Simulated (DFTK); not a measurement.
**SnSe: equation of state with BLYP**

Crystal: SnSe.

```
Sn Se
1.0
     4.25678    0.00000    0.00000
     2.12839    3.68648    0.00000
     2.12839    1.22883    3.47565
Sn Se
1 1
Direct
  0.00000 0.00000 0.00000
  0.50000 0.50000 0.50000
```

Measurements of this composition are mostly on another form, of space group No. 62.

```
Program             : DFTK 0.8.2
Task                : equation of state
Functional          : BLYP
Potentials or basis : cp2k.nc.sr.pbe.v0_1.semicore.gth (PBE, GTH)
Cutoff              : 599 eV
k mesh              : 7 × 7 × 7
Occupations         : fermi-dirac, width 0.05 eV
Spin                : no spin polarisation
```

| Property | Result |
| --- | --- |
| Equilibrium volume | 30.20 Å³/atom (rough: see the caveat) |
| Bulk modulus | 39 GPa (rough) |

Energy against volume, from the lowest point:
```tsv
volume (Å³/atom)	energy (meV/atom)
25.635	105.38
26.180	76.92
26.725	53.38
27.271	34.32
27.816	19.31
28.362	8.00
28.907	0.00
```

It took 2.9 min on 1 thread of Intel(R) Xeon(R) Platinum 8488C (Sapphire Rapids), on a shared host, peak memory 1.6 GiB.

Caveat: the minimum lies near or beyond the end of the volumes run; GTH potentials come without recommended cutoffs, and this one wasn't checked for convergence; the potentials were made for another functional, which shifts forces and pressure.
